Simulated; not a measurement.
# BiTe3 (R3m): notebook

Aim: see how the results for BiTe3 move with the level of theory and the settings. Levels: PBE0, r2SCAN0. Tasks: single point.

Program: an electronic-structure code. These are calculated values, not measurements. Logs are shortened: lines on timing, memory, paths and dates and some standing lists are left out, and cuts for length are marked.

## (1) The structure

The structure is trigonal, space group R3m (No. 160). The conventional cell has a = 4.317 Å, b = 4.317 Å, c = 24.875 Å, α = 90.00°, β = 90.00°, γ = 120.00°. Bi (site symmetry 3m) has 6 Te at 3.18 to 3.22 Å as nearest neighbours. Around Te (site symmetry 3m) lie 3 Bi at 3.18 Å and 3 Te at 3.27 Å. Te (site symmetry 3m) has 3 Bi at 3.22 Å and 3 Te at 3.30 Å as nearest neighbours. Te (site symmetry 3m) is surrounded by 6 Te at 3.27 to 3.30 Å.

The cell comes from a database or a generator and needn't be the stable form of this composition.

## (2) Single point, PBE0

The input, input.yaml:

```yaml
crystal:
  lattice:
    - [2.1583991894, 1.246152353, 8.2915284248]
    - [-2.1583991894, 1.246152353, 8.2915284248]
    - [0.0, -2.492304706, 8.2915284248]
  atoms:
    - { symbol: Bi, position: [0.607435, 0.607435, 0.607435] }
    - { symbol: Te, position: [0.19482, 0.19482, 0.19482] }
    - { symbol: Te, position: [0.022723, 0.022723, 0.022723] }
    - { symbol: Te, position: [0.776523, 0.776523, 0.776523] }
hamiltonian:
  xc: pbe0
  pseudopotentials: { kind: paw }
kpoints:
  mp_grid: { grid: [4, 4, 4] }
scf:
  occupations: { method: fermi_dirac, width: 0.05 }
output:
  forces: true
  stress: true
  eigenvalues: true
  write_density: true
  write_potential: true
  elf: true
  volumetric_format: npy
```

Potentials or basis: built-in PAW.

Started as:

```
$ dft run input.yaml --threads 2 --pin off --max-ram 5632MiB --backend cpu --events-out ev --progress --plain --runs-dir out
```

The log of the run:

```text
Warning: output.stress: scf.convergence.dr2_threshold = 1e-7 eV (the SCF's general default) is looser than the 4e-10 eV advised for a printed stress (1e-10 eV for each atom of the cell: 4). What an SCF threshold leaves in a stress goes as its square root, and in the free energy as the threshold itself, and one threshold admits the most on a small cell: of the crystals measured, under no hybrid functional and no lock of the moments, on runs that ended without the residual-converged pass, on stresses that held no estimate of that error, the worst erred by over 100 MPa in a component at 1e-7 eV an atom and by under 5 at 1e-10. Set scf.convergence.dr2_threshold to 4e-10 eV or tighter. The threshold is an SCF's pass mark: one that does not reach it within its budget of iterations ends unconverged, or closes short of it on a stop that the run arms, and scf.convergence.dr2_threshold's page says what that costs each kind of run
Warning: output.stress: scf.exx.energy_threshold = 1e-6 eV is looser than the 4e-8 eV advised for a stress under a hybrid functional (1e-8 eV for each atom of the cell: 4). Every SCF of the exchange loop can meet its threshold on dr2 while the loop round them stops early: no threshold on dr2 bounds what that leaves in the stress. Set scf.exx.energy_threshold to 4e-8 eV or tighter. The threshold is the loop's pass mark: a loop that does not reach it within its budget of cycles ends unconverged, and scf.exx.energy_threshold's page has the law
Warning: RAYON_NUM_THREADS=2 ignored (pool sized by the plan → 2); use --threads N
basis.fft_grid_basis auto: the FFT boxes are laid along the combinations [[1, -1, 0], [0, 1, 0], [0, -1, 1]] of the cell's own vectors, 4.317, 8.658 and 4.317 Å long. The dense box has 30×60×30 points. Along the cell's own vectors, as sized, it would have 60×60×60, 4.00 times as many. Of the 6 symmetry operations that the crystal satisfies within crystal.symmetry.tolerance (time reversal apart; of a slab, those that keep its plane) the dense box along the cell's own vectors carries 6, and the one as laid loses 4 of those. basis.fft_grid_basis: typed keeps the cell's own vectors: state it where this run's energies or levels are differenced outside the engine with another run's, or held beside a run that keeps those vectors. Those combinations have planes normal to reciprocal vector 3, as the cell's own vectors have. Each planar average written beside output.write_density, output.write_potential has a row for each plane of the box: 30. The volumetric files lie along those combinations, not along the cell's own vectors: a cube or XSF file states them, and fields.json those of NumPy files.
Engine: dft, x86_64-unknown-linux-gnu
Pseudopotentials: kind: paw
Pseudopotential: Bi, paw, valence charge 15, recommended cutoff 420 eV (normal), Bi.paw
Pseudopotential: Te, paw, valence charge 16, recommended cutoff 420 eV (normal), Te.paw
Functional definition: PBE0
  parameter a = 0.25
  parameter kappa = 0.804
  parameter beta = 0.06672455060314922
  exchange = (1 - a)*pbe_x(kappa = kappa, mu = beta*pi^2/3) + a*exact_x
  correlation = pbe_c(beta = beta)
Crystal: 4 atoms, lattice volume = 133.810 Å³
Basis set: ecut = 420 eV, 2595 PW (Γ), FFT grids on a1−a2, a2, −a2+a3, exchange–correlation on 60×120×60 points (8 copies of the dense FFT grid, shifted against one another)
Bands: 38, of which v1, the nominal top of the filled ones, is band 32 counted from 1 (31 counted from 0)
Symmetry: 6 space group operations
Space group: R3m (ITA 160), of the structure as read, at distance tolerance 5.1e-5 Å
k-points: 13 of 64 (time reversal used)
Non-local potential: Bi, projectors of the file, l = 0: 2, l = 1: 2, l = 2: 2, l = 3: 2
Non-local potential: Te, projectors of the file, l = 0: 2, l = 1: 2, l = 2: 2, l = 3: 2
PAW form: soft (Blöchl's): semilocal exchange-correlation on the pseudo side does not see the compensation charge
PAW frozen core: Bi, regenerated for the run's functional, and the local potential with it (the file was generated under x = pbe(κ = 0.804, μ = 0.2195149727645171), c = pbe(β = 0.06672455060314922))
[... 62 lines left out ...]
Frozen-core exchange: fock
Harris-Foulkes:  -33346.917326 eV  (|F-HF|=2.91e-11)
Internal energy: -33346.916484 eV  (E = F + TS)
E sigma→0 (E₀):  -33346.916905 eV
Entropy (-TS):   -0.000842 eV (-0.211 meV/atom)
Fermi energy:    9.136072 eV
--- Per-component energies (eV) ---
  E_band       = -1037.719232
  E_kinetic    = 837.168378
  E_local      = -5197.468226  (includes V_loc(G=0)·N_el)
  E_nonlocal   = -372.797480
  E_hartree    = 2863.260237
  E_xc         = -402.900017
  E_vxc        = -351.185182  (∫ρ·V_xc dr)
  E_exx        = -195.065353  (= α·E_x^exact, valence–valence)
  E_paw        = -24585.616905  (= ΣΔE_a)
  E_vpaw       = -1289.825750  (= ΣTr[D̂ρ^β])
  E_aug_tail   = -0.001044  (compensation charges beyond the density's cutoff)
  E_ewald      = -6293.180410
  E_core_change = -0.315666  (= ΣΔE_core)
  E_smearing   = -0.000842  (= −TS)
  E_closure    = 0.000000  (closes the sum)
  Σ components = -33346.917326   (vs F -33346.917326, Δ=0.00e0)
--- Forces (eV/Å), atoms counted from 1 ---
  atom   1  Bi    -0.00000000     0.00000000    -0.11226130
  atom   2  Te     0.00000000    -0.00000000     0.25499140
  atom   3  Te    -0.00000000    -0.00000000    -0.04838575
  atom   4  Te    -0.00000000    -0.00000000    -0.09437368
  max |Σ_I F_I| component: 2.93e-5 eV/Å
--- Stress (GPa, compression-positive) ---
       -1.610137       0.000000      -0.000000
        0.000000      -1.610137       0.000000
       -0.000000       0.000000      -3.361860
  P = ⅓ Tr σ = -2.1940 GPa (-21.940 kbar)
--- Band table (eV; the first three rows and the last of 13) ---
  k-point 0: bands = ["-31.1692", "-31.1371", "-31.1371", "-31.1240", "-31.1110", "-31.1110", "-31.0852", "-31.0849", "-31.0849", "-31.0687", "-31.0687", "-31.0174", "-31.0174", "-30.9887", "-30.9887", "-16.5304", "-16.5304", "-16.5128", "-16.5093", "-16.5093", "-6.1135", "-4.1049", "-3.8953", "-0.1794", "4.8329", "6.3280", "6.3280", "7.5739", "7.5739", "7.9729", "8.3411", "8.3411", "8.6887", "11.2345", "11.2345", "12.5746", "13.5067", "15.7715"]
  k-point 1: bands = ["-31.1686", "-31.1379", "-31.1335", "-31.1242", "-31.1120", "-31.1095", "-31.0859", "-31.0851", "-31.0851", "-31.0693", "-31.0678", "-31.0181", "-31.0174", "-30.9895", "-30.9884", "-16.5364", "-16.5264", "-16.5129", "-16.5071", "-16.5060", "-5.5121", "-3.9607", "-3.2962", "-1.2226", "4.2087", "4.8201", "5.5398", "5.6927", "6.3108", "6.3655", "8.8340", "9.5506", "10.2196", "11.7519", "11.9764", "12.3752", "13.8538", "15.5461"]
  k-point 2: bands = ["-31.1678", "-31.1386", "-31.1291", "-31.1242", "-31.1137", "-31.1079", "-31.0872", "-31.0853", "-31.0851", "-31.0696", "-31.0669", "-31.0187", "-31.0171", "-30.9901", "-30.9878", "-16.5429", "-16.5248", "-16.5155", "-16.5015", "-16.5003", "-4.1434", "-3.9720", "-2.9841", "-2.3580", "2.6163", "3.2999", "5.3742", "5.5405", "6.1729", "6.6149", "8.0037", "8.2939", "9.9325", "11.5275", "12.2912", "12.5296", "13.9156", "15.3205"]
  k-point 12: bands = ["-31.1693", "-31.1371", "-31.1371", "-31.1241", "-31.1111", "-31.1111", "-31.0852", "-31.0849", "-31.0849", "-31.0686", "-31.0686", "-31.0175", "-31.0175", "-30.9888", "-30.9888", "-16.5305", "-16.5305", "-16.5128", "-16.5093", "-16.5093", "-5.7306", "-5.3852", "-2.0656", "-1.3910", "5.9481", "6.2785", "6.5622", "6.5622", "6.9707", "6.9707", "8.9019", "8.9019", "10.7465", "11.0858", "11.0858", "11.2970", "14.7395", "15.5867"]
```

Wall time 94 s (2 threads of Intel Xeon Platinum 8375C at 2.90GHz (Ice Lake), shared host); peak memory 2.3 GiB.

Results:

```
Free energy            : -33346.9173 eV
Pressure               : -2.2 GPa
Largest force          : 0.255 eV/Å
Band gap on the k mesh : none (metal or under the smearing width)
```

Forces in eV/Å, atoms in the order of the input:
```
Bi   0.000  0.000 -0.112
Te   0.000  0.000  0.255
Te   0.000  0.000 -0.048
Te   0.000  0.000 -0.094
```

Levels at points of the mesh, in eV from the Fermi level:
```
              k point  band 30  band 31  band 32  band 33  band 34  band 35
   (0.00, 0.00, 0.00)    -1.16    -0.79    -0.79    -0.45     2.10     2.10
  (0.00, 0.00, -0.50)    -2.52    -1.13    -0.84     0.80     2.39     3.16
 (0.00, -0.50, -0.50)    -2.12    -1.47     0.28     0.67     2.94     3.55
(-0.50, -0.50, -0.50)    -2.17    -0.23    -0.23     1.61     1.95     1.95
```

Caveat: the k mesh is coarse (spacing up to 0.42 Å⁻¹), so the values aren't converged, least of all with exact exchange; spin-orbit coupling is left out, which moves the levels of the heavy elements; the PAW data sets come from PBE, with cores solved anew for the run's functional, which leaves a small shift of forces and pressure; the thresholds are loose for stress.

## (3) Single point, r2SCAN0

input.yaml, as its differences from that of step 2:

```diff
@@ -11,3 +11,3 @@
 hamiltonian:
-  xc: pbe0
+  xc: r2scan0
   pseudopotentials: { kind: paw }
@@ -21,5 +21 @@
   eigenvalues: true
-  write_density: true
-  write_potential: true
-  elf: true
-  volumetric_format: npy
```

Potentials or basis: built-in PAW.

Started as:

```
$ dft run input.yaml --threads 2 --pin off --max-ram 5632MiB --backend cpu --events-out ev --progress --plain --runs-dir out
```

Wall time 2.4 min (2 threads of Intel Xeon Platinum 8375C at 2.90GHz (Ice Lake), shared host); peak memory 3.3 GiB.

It converged, with:

- Free energy: -33392.0591 eV
- Pressure: -2.4 GPa
- Largest force: 0.330 eV/Å
- Band gap on the k mesh: none (metal or under the smearing width)

Forces on the atoms (eV/Å):
```
Bi   0.000  0.000 -0.140
Te   0.000  0.000  0.330
Te   0.000  0.000 -0.101
Te   0.000  0.000 -0.089
```

Stress tensor (GPa, compression positive):
```
-1.76  0.00  0.00
 0.00 -1.76  0.00
 0.00  0.00 -3.55
```

Levels at points of the mesh, in eV from the Fermi level:
```
              k point  band 30  band 31  band 32  band 33  band 34  band 35
   (0.00, 0.00, 0.00)    -1.13    -0.87    -0.87    -0.36     2.12     2.12
  (0.00, 0.00, -0.50)    -2.63    -1.13    -0.88     0.77     2.41     3.28
 (0.00, -0.50, -0.50)    -2.23    -1.55     0.29     0.72     3.08     3.64
(-0.50, -0.50, -0.50)    -2.30    -0.28    -0.28     1.71     1.95     1.95
```

Caveat: the k mesh is coarse (spacing up to 0.42 Å⁻¹), so the values aren't converged, least of all with exact exchange; spin-orbit coupling is left out, which moves the levels of the heavy elements; the PAW data sets come from PBE, with cores solved anew for the run's functional, which leaves a small shift of forces and pressure; the thresholds are loose for stress.
